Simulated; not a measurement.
Runs of the program on LaSb. The structure is cubic, space group Fm-3m (No. 225). Conventional cell: a = 6.490 Å, b = 6.490 Å, c = 6.490 Å, α = 90.00°, β = 90.00°, γ = 90.00°. Around La (site symmetry m-3m) lie 6 Sb at 3.25 Å. Sb (site symmetry m-3m) has 6 La at 3.25 Å as nearest neighbours.

```tsv
task	level	U	cell	k mesh	hubbard projectors	double counting	points for each segment of the path	mesh quality	gap on the mesh (eV)	pressure (GPa)	relaxed volume (Å³/atom)
projected density of states	PBEsol+U	La f U = 1 eV	as given	7 × 7 × 7	ortho-atomic (the default)	fll (the default)	-	not flagged	none	-0.9	-
relaxation of cell and atoms	B3LYP	-	relaxed	4 × 4 × 4	-	-	-	not flagged	0.44	-	36.78
relaxation of cell and atoms	PBE0	-	relaxed	4 × 4 × 4	-	-	-	coarse	none	-	34.85
projected density of states	PBEsol+U	La f U = 5 eV	as given	7 × 7 × 7	ortho-atomic (the default)	fll (the default)	-	not flagged	none	(a)	-
band structure	PBEsol	-	as given	7 × 7 × 7	-	-	14	not flagged	none	-0.9	-
```

Alike in all rows: potentials or basis built-in PAW; no spin polarisation; cutoff (eV) 420; smearing fermi-dirac 0.05 eV.

**Question.** Estimate the missing entries.

**Answer.** (a) -0.6.

Caveats: some runs use coarse meshes; the PAW data sets come from PBE, with cores solved anew for the run's functional, which leaves a small shift of forces and pressure; the magnetic or orbital state may not be the lowest (some runs); U without spin polarisation on a metal has little footing (some runs); the U is typed as a test and isn't derived for this compound (some runs); the density of states is complete only up to the lowest level of the last band computed (some runs); the plane-wave basis is chosen anew once the cell has moved, so the energies of steps on either side of that aren't comparable (some runs); the potentials were made for another functional, which shifts forces and pressure (some runs).

A k mesh can miss the band edges, and the runs leave out spin-orbit coupling on La, Sb.

A gap of «none» marks a metal or a gap under the smearing width.

Not every run made on this cell is shown here.

Cost: 5 timed runs behind this (inputs of 2 atoms) took 2.4 to 46 s of wall time each (median 4.2 s), on 2 threads of various AMD EPYC and Intel Xeon processors. For example: PBEsol band structure, 2.4 s; PBE0 cell relaxation, 28 s; B3LYP cell relaxation, 46 s. Launch command: `dft run input.yaml --threads 2 --pin off --max-ram 5632MiB --backend cpu --events-out ev --progress --plain --runs-dir out`. The times give a sense of scale, and aren't a controlled comparison. The hosts were shared with other jobs. The program was a development build.
